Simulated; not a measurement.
Y4OsBr4 (C2/c) from a database of computed structures at its r2SCAN geometry, run at 2 levels of theory. (Simulation; spin polarisation is off.)

The HSE06 input:
```yaml
crystal:
  lattice:
    - [6.3273967184, -6.244013264, 0.0055691792]
    - [6.3273967184, 6.244013264, 0.0055691792]
    - [-0.0960109689, 0.0, 6.5944236011]
  atoms:
    - { symbol: "Y", position: [0.7492029425, 0.1001205842, 0.0107149088] }
    - { symbol: "Y", position: [0.1001205842, 0.7492029425, 0.5107149088] }
    - { symbol: "Y", position: [0.0980023157, 0.2494081845, 0.0098161362] }
    - { symbol: "Y", position: [0.2494081845, 0.0980023157, 0.5098161362] }
    - { symbol: "Y", position: [0.9019976843, 0.7505918155, 0.9901838638] }
    - { symbol: "Y", position: [0.8998794158, 0.2507970575, 0.4892850912] }
    - { symbol: "Y", position: [0.2507970575, 0.8998794158, 0.9892850912] }
    - { symbol: "Y", position: [0.7505918155, 0.9019976843, 0.4901838638] }
    - { symbol: Os, position: [0.994597543, 0.005402457, 0.75] }
    - { symbol: Os, position: [0.005402457, 0.994597543, 0.25] }
    - { symbol: Br, position: [0.578370451, 0.1844659368, 0.4068160467] }
    - { symbol: Br, position: [0.8091715262, 0.5835721901, 0.5950476487] }
    - { symbol: Br, position: [0.4164278099, 0.1908284738, 0.9049523513] }
    - { symbol: Br, position: [0.1908284738, 0.4164278099, 0.4049523513] }
    - { symbol: Br, position: [0.5835721901, 0.8091715262, 0.0950476487] }
    - { symbol: Br, position: [0.421629549, 0.8155340632, 0.5931839533] }
    - { symbol: Br, position: [0.1844659368, 0.578370451, 0.9068160467] }
    - { symbol: Br, position: [0.8155340632, 0.421629549, 0.0931839533] }
kpoints:
  mp_grid: { grid: [2, 2, 2] }
  band_path:
    path:
      - [0.0, 0.0, 0.0]
      - [-0.4934997012, 0.4934997012, 0.0]
      - [-0.5065002988, -0.4934997012, 0.0]
      - [-0.5, -0.5, 0.0]
      - [-0.5, -0.5, 0.5]
      - [-0.5128909756, -0.4871090244, 0.5]
      - [-0.4871090244, 0.4871090244, 0.5]
      - [0.0, 0.0, 0.5]
      - [-0.5, 0.0, 0.5]
      - [0.1875, 0.1875, 0.010417]
      - [-0.2, -0.2, 0.0]
    npoints: 1
hamiltonian:
  xc: hse06
scf:
  occupations: { method: fixed }
  n_extra_bands: 8
output:
  forces: true
  stress: true
  eigenvalues: true
```

Main results, then, where recorded, the levels near the gap in eV from the Fermi energy (columns number the bands from 0), one row a point of the path (Γ, C, C₂, Y₂, M₂, D, D₂, A, L₂, (0.188, 0.188, 0.010), Y₂–Γ (0.60)):
```
Crystal: 18 atoms, lattice volume = 521.076 Å³
Symmetry: 4 space group operations
Space group: C2/c (ITA 15)
```
```
Basis set: ecut = 420 eV, 10177 PW (Γ)
Bands: 96, of which v1, the nominal top of the filled ones, is band 88 counted from 1 (87 counted from 0)
k-points: 6 of 8
Exchange kernel: α = 0.2500, screened, ω = 0.2079 Å⁻¹, Wigner–Seitz truncation, v(0) = 1029.2026 eV·Å³, q-mesh 2×2×2
hybrid outer 1: dexx = +1.326e-1 eV, tail = 1.92e-4 eV
hybrid outer 2: dexx = +3.320e-5 eV, tail = 8.88e-8 eV, Δε = 2.34e-3 eV, ΔF = 7.19e-3 eV/Å
hybrid outer 3: dexx = +9.385e-9 eV, tail = 2.13e-9 eV, Δε = 9.26e-5 eV, ΔF = 3.15e-4 eV/Å
Free energy (F): -75886.245953 eV
Fermi energy:    8.804097 eV
--- Forces (eV/Å), atoms counted from 1 ---
  atom   1  Y       0.04359    -0.09868      0.02175
  atom   2  Y       0.04359      0.09868      0.02175
  atom   3  Y     -0.09505    -0.03566      0.02079
  atom   4  Y     -0.09505      0.03566      0.02079
  atom   5  Y       0.09505      0.03566    -0.02079
  atom   6  Y     -0.04359    -0.09868    -0.02175
  atom   7  Y     -0.04359      0.09868    -0.02175
  atom   8  Y       0.09505    -0.03566    -0.02079
  atom   9  Os      0.00000    -0.01219      0.00000
  atom  10  Os      0.00000      0.01219      0.00000
  atom  11  Br    -0.01870      0.00343    -0.01568
  atom  12  Br    -0.00166    -0.03141      0.00797
  atom  13  Br      0.00166    -0.03141    -0.00797
  atom  14  Br      0.00166      0.03141    -0.00797
  atom  15  Br    -0.00166      0.03141      0.00797
  atom  16  Br      0.01870    -0.00343      0.01568
  atom  17  Br    -0.01870    -0.00343    -0.01568
  atom  18  Br      0.01870      0.00343      0.01568
--- Stress (GPa, compression-positive) ---
       -0.082059       0.000000       0.042394
        0.000000      -0.079973       0.000000
        0.042394       0.000000      -0.451473
  P = ⅓ Tr σ = -0.2045 GPa (-2.045 kbar)
```
```tsv
band_83	band_84	band_85	band_86	band_87	band_88	band_89	band_90
-0.924	-0.881	-0.869	-0.043	-0.021	1.338	1.448	1.654
-1.224	-1.170	-0.744	-0.014	0.000	1.448	1.491	1.542
-1.224	-1.170	-0.744	-0.014	0.000	1.448	1.491	1.542
-1.224	-1.170	-0.744	-0.014	0.000	1.448	1.491	1.542
-2.324	-0.653	-0.653	-0.600	-0.600	1.441	1.441	1.643
-2.325	-0.653	-0.653	-0.600	-0.600	1.441	1.441	1.643
-2.325	-0.653	-0.653	-0.600	-0.600	1.441	1.441	1.643
-2.233	-0.671	-0.671	-0.653	-0.653	1.510	1.510	1.616
-2.255	-0.766	-0.766	-0.555	-0.517	1.380	1.479	1.512
-1.033	-1.028	-0.814	-0.036	-0.017	1.326	1.515	1.581
-1.044	-1.039	-0.808	-0.035	-0.016	1.327	1.519	1.574
```

HSE06 gives an indirect gap of 1.33 eV, from C to k = (0.188, 0.188, 0.010); the least direct gap is 1.34 eV at Y₂–Γ (0.60 of the way from Y₂). Least and direct gap differ so little that the kind isn't settled.

PBE0. Against the first input these blocks differ (the band path and keys that only write files left aside):
```yaml
hamiltonian:
  xc: pbe0
```

```
Basis set: ecut = 420 eV, 10177 PW (Γ)
Bands: 96, of which v1, the nominal top of the filled ones, is band 88 counted from 1 (87 counted from 0)
k-points: 6 of 8
Exchange kernel: α = 0.2500, full range, Wigner–Seitz truncation, v(0) = 8793.1474 eV·Å³, q-mesh 2×2×2
hybrid outer 1: dexx = +2.045e-1 eV, tail = 3.57e-4 eV
hybrid outer 2: dexx = +1.488e-4 eV, tail = 2.21e-7 eV, Δε = 4.10e-3 eV, ΔF = 1.13e-2 eV/Å
hybrid outer 3: dexx = +6.046e-9 eV, tail = 1.28e-8 eV, Δε = 2.10e-4 eV, ΔF = 4.61e-4 eV/Å
Free energy (F): -75878.361550 eV
Fermi energy:    8.445896 eV
--- Forces (eV/Å), atoms counted from 1 ---
  atom   1  Y       0.04316    -0.09497      0.02344
  atom   2  Y       0.04316      0.09497      0.02344
  atom   3  Y     -0.09216    -0.03590      0.02316
  atom   4  Y     -0.09216      0.03590      0.02316
  atom   5  Y       0.09216      0.03590    -0.02316
  atom   6  Y     -0.04316    -0.09497    -0.02344
  atom   7  Y     -0.04316      0.09497    -0.02344
  atom   8  Y       0.09216    -0.03590    -0.02316
  atom   9  Os      0.00000    -0.00048      0.00000
  atom  10  Os      0.00000      0.00048      0.00000
  atom  11  Br    -0.02378      0.01347    -0.01787
  atom  12  Br    -0.01156    -0.03663      0.00818
  atom  13  Br      0.01156    -0.03663    -0.00818
  atom  14  Br      0.01156      0.03663    -0.00818
  atom  15  Br    -0.01156      0.03663      0.00818
  atom  16  Br      0.02378    -0.01347      0.01787
  atom  17  Br    -0.02378    -0.01347    -0.01787
  atom  18  Br      0.02378      0.01347      0.01787
--- Stress (GPa, compression-positive) ---
       -0.052131       0.000000       0.046278
        0.000000      -0.051417       0.000000
        0.046278       0.000000      -0.437589
  P = ⅓ Tr σ = -0.1804 GPa (-1.804 kbar)
```
```tsv
band_83	band_84	band_85	band_86	band_87	band_88	band_89	band_90
-0.922	-0.878	-0.867	-0.042	-0.020	2.045	2.160	2.369
-1.230	-1.174	-0.738	-0.013	0.000	2.162	2.201	2.249
-1.230	-1.174	-0.738	-0.013	0.000	2.162	2.201	2.249
-1.230	-1.175	-0.738	-0.013	0.000	2.162	2.201	2.250
-2.343	-0.650	-0.650	-0.595	-0.595	2.148	2.148	2.355
-2.343	-0.650	-0.650	-0.596	-0.596	2.148	2.148	2.355
-2.343	-0.650	-0.650	-0.596	-0.596	2.148	2.148	2.355
-2.248	-0.667	-0.667	-0.649	-0.649	2.222	2.222	2.331
-2.272	-0.766	-0.766	-0.548	-0.510	2.089	2.186	2.222
-1.034	-1.026	-0.805	-0.035	-0.016	2.030	2.225	2.299
-1.044	-1.036	-0.798	-0.034	-0.015	2.031	2.228	2.292
```

With PBE0 the valence top lies at C and the conduction bottom at k = (0.188, 0.188, 0.010), 2.03 eV higher; the smallest vertical gap, at Y₂–Γ (0.60 of the way from Y₂), is 2.05 eV. Least and direct gap differ so little that the kind isn't settled. The mean stress, -0.2 GPa, is small, and the program warns that its thresholds are loose for a hybrid's stress.

Totals of different functionals can't be compared.

No spin-orbit coupling is included; it can move band edges with weight on the heavy atoms by tenths of an eV.

The meshes of the hybrids are coarse, so their gaps aren't converged to the digits shown.

Wall time of the runs with 18 atoms in the input: PBE band structure, 23 s; PBE relaxation, 49 s; r2SCAN relaxation, 56 s; HSE06 single point, 99 s; PBE0 single point, 2.1 min. They ran on one NVIDIA H100 GPU, with 4 threads of AMD EPYC 7R13 (Zen 3). The times give a sense of scale, and aren't a controlled comparison. The hosts were shared with other jobs. The program was a development build.
